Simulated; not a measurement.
A crystal relaxed with r2SCAN in a plane-wave code has space group I4/mmm (No. 139) and a = 4.136 Å, c = 14.243 Å.

| atom | site | x | y | z |
| --- | --- | --- | --- | --- |
| Rb | 4e | 0.0000 | 0.0000 | 0.3328 |
| Xx | 2a | 0.0000 | 0.0000 | 0.0000 |
| O | 4e | 0.0000 | 0.0000 | 0.1381 |

r2SCAN gives an indirect gap of 2.60 eV, from Γ to S₀–Γ (0.08 of the way from S₀); the least direct gap is 2.62 eV at Γ. Least and direct gap differ so little that the kind isn't settled. A second conduction valley, at Γ, lies only 20 meV higher, so their order isn't settled. HSE06 gives an indirect gap of 3.55 eV, from Γ to k = (1/6, -1/3, 1/3); the least direct gap is 3.65 eV at Γ. The PBE gap is direct at Γ: 2.24 eV. Meshes: r2SCAN 8×8×8, HSE06 6×6×6, PBE 8×8×8. r2SCAN's ε∞ is 2.7 along x and y, 3.5 along z.

Q: Which element is Xx?
A. Cd
B. Zn
C. Mg
D. Hg

A: D. Xx is Hg: Rb2HgO2 (started from an entry of an open crystallographic database). Rb has 5 O at 2.77–2.95 Å; Hg has 2 O at 1.97 Å; O has 1 Hg at 1.97 Å and 5 Rb at 2.77–2.95 Å.

The values are computed, spin-unpolarised, and not measurements.

Spin-orbit coupling is left out; in compounds of Pb, Bi, Tl or Hg it can lower a gap by up to about 1 eV, split its edges or invert the bands.

Coordinates of k points refer to the reciprocal vectors of the primitive cell of the runs.

For a response run the program warns that the ground state's bands aren't all converged, so ε∞ carries an extra error.
